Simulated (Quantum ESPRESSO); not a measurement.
# CuF2: changing the Hubbard U on Cu d

```cif
data_structure
_symmetry_space_group_name_H-M 'P2_1/c'
_symmetry_Int_Tables_number 14
_cell_length_a 3.3090
_cell_length_b 4.5690
_cell_length_c 5.3620
_cell_angle_alpha 90.000
_cell_angle_beta 121.110
_cell_angle_gamma 90.000
_cell_volume 69.41
loop_
_atom_site_label
_atom_site_type_symbol
_atom_site_symmetry_multiplicity
_atom_site_Wyckoff_symbol
_atom_site_fract_x
_atom_site_fract_y
_atom_site_fract_z
_atom_site_occupancy
Cu1 Cu 2 a 0.00000 0.00000 0.00000 1
F1 F 4 e 0.25580 0.29680 0.29510 1
```

The cell comes from a database or a generator and needn't be the form met in nature.

Kept alike: task single point; functional LDA; k mesh 5 × 3 × 3; occupations gaussian, width 0.05 eV; collinear spin, antiferromagnetic start. Program: Quantum ESPRESSO, GBRV 1.5 LDA, cutoff 762 eV. The mesh is that of the run's cell of 6 atoms. No spin-orbit coupling.

| Hubbard U on Cu d, U (eV) | pressure (GPa) | largest site moment (μB) |
| --- | --- | --- |
| 0 | -7.68 | 0.50 |
| 1 | -7.57 | 0.62 |
| 2 | -7.29 | 0.68 |
| 3 | -7.11 | 0.71 |
| 4 | -6.87 | 0.74 |
| 5 | -6.39 | ? |
| 6 | -6.03 | 0.79 |
| 8 | -4.60 | 0.83 |

The k mesh is coarse, so the values aren't converged. Pressure is positive in compression; the values hold the error of the finite cutoff, so their zero can differ a little from the energy's minimum. How U acts hangs on the program's projectors. The runs hold the magnetic state that their start led to, which needn't be the lowest. Site moments count inside each atom's sphere or projector.

Question: Fit the rows shown and predict the run at 5 eV.

Answer: A least-squares cubic through the rows shown is largest site moment = 0.001205 U³ - 0.01928 U² + 0.1178 U + 0.507 (largest miss 0.013); at U = 5 it gives 0.76 μB. The run gave: largest site moment 0.77 μB.

Wall-clock times with 6 atoms in the input: LDA single point, 74 s; LDA+U single point (7 runs), 90 s to 1.9 min each. They ran on 2 MPI ranks of Arm Neoverse V1. This isn't a like-for-like benchmark. The hosts were shared, so the times are rough. The version of Quantum ESPRESSO was 7.5.
